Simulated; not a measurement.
Runs of the program on RhPb. The structure is hexagonal, space group P6/mmm (No. 191). The conventional cell has a = 5.678 Å, b = 5.678 Å, c = 4.428 Å, α = 90.00°, β = 90.00°, γ = 120.00°. Pb (site symmetry 6/mmm) has 6 Rh at 2.84 Å as nearest neighbours. Around Pb (site symmetry -6m2) lie 6 Rh at 2.75 Å. Around Rh (site symmetry mmm) lie 6 Pb at 2.75 to 2.84 Å and 4 Rh at 2.84 Å.

| task | level | cell | cutoff (eV) | gap on the mesh (eV) | pressure (GPa) | relaxed volume (Å³/atom) |
| --- | --- | --- | --- | --- | --- | --- |
| relaxation of cell and atoms | PBEsol | relaxed | 420 | none | 0.0 | 20.57 |
| relaxation of cell and atoms | r2SCAN | relaxed | 500 | none | 0.0 | 20.96 |
| relaxation of cell and atoms | BLYP | relaxed | 420 | none | 0.0 | (b) |
| single point | PBEsol | as given | 420 | none | -0.2 | - |
| relaxation of cell and atoms | LDA | relaxed | 420 | none | 0.0 | (a) |

Alike in all rows: potentials or basis built-in PAW; no spin polarisation; k mesh 6 × 6 × 6; smearing fermi-dirac 0.05 eV.

Q: Fill in the values left out.

A: (a) 20.07; (b) 23.07.

Caveats: the PAW data sets come from PBE, with cores solved anew for the run's functional, which leaves a small shift of forces and pressure; the plane-wave basis is chosen anew once the cell has moved, so the energies of steps on either side of that aren't comparable (some runs); the potentials were made for another functional, which shifts forces and pressure (some runs).

A k mesh can miss the band edges, and the runs leave out spin-orbit coupling on Pb, Rh.

A gap of «none» marks a metal or a gap under the smearing width.

Not every run made on this cell is shown here.

Wall-clock times with 6 atoms in the input: PBEsol single point, 13 s on one thread; PBEsol cell relaxation, 36 s on 2 threads; BLYP cell relaxation, 38 s on 2 threads; LDA cell relaxation, 42 s on 2 threads; r2SCAN cell relaxation, 80 s on 2 threads. They ran on Arm Neoverse V2 or Intel Xeon at 2.3 GHz. This isn't a like-for-like benchmark. The hosts were shared with other jobs. The program was a development build.
